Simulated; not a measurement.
Runs of the program on Cd. It takes space group P6_3/mmc (No. 194, hexagonal). The conventional cell has a = 3.093 Å, b = 3.093 Å, c = 10.431 Å, α = 90.00°, β = 90.00°, γ = 120.00°. Around Cd (site symmetry -6m2) lie 12 Cd at 3.09 to 3.16 Å. Around Cd (site symmetry -3m) lie 12 Cd at 3.09 to 3.16 Å.

| task | level | cutoff (eV) | basis error allowed | pressure (GPa) |
| --- | --- | --- | --- | --- |
| band structure | LDA | 189 | 0.002 eV/atom | -4.4 |
| band structure | PBE | 189 | 0.002 eV/atom | 2.7 |
| band structure | r2SCAN | 189 | 0.002 eV/atom | 0.2 |
| single point | PBEsol | 204 | 0.001 eV/atom | (a) |

Alike in all rows: potentials or basis all-electron LAPW, scalar-relativistic; no spin polarisation; cell as given; k mesh 10 × 10 × 3; smearing fermi-dirac 0.05 eV.

Estimate the missing entries.

(a) -1.7.

Not every run made on this cell is shown here.

Timing: 4 timed runs behind this (inputs of 4 atoms) took 7.1 to 29 s of wall time each, on 2 threads of Arm Neoverse V1 or Intel Xeon 6975P-C (Granite Rapids). The hosts were shared, so the times are rough. The program was a development build.
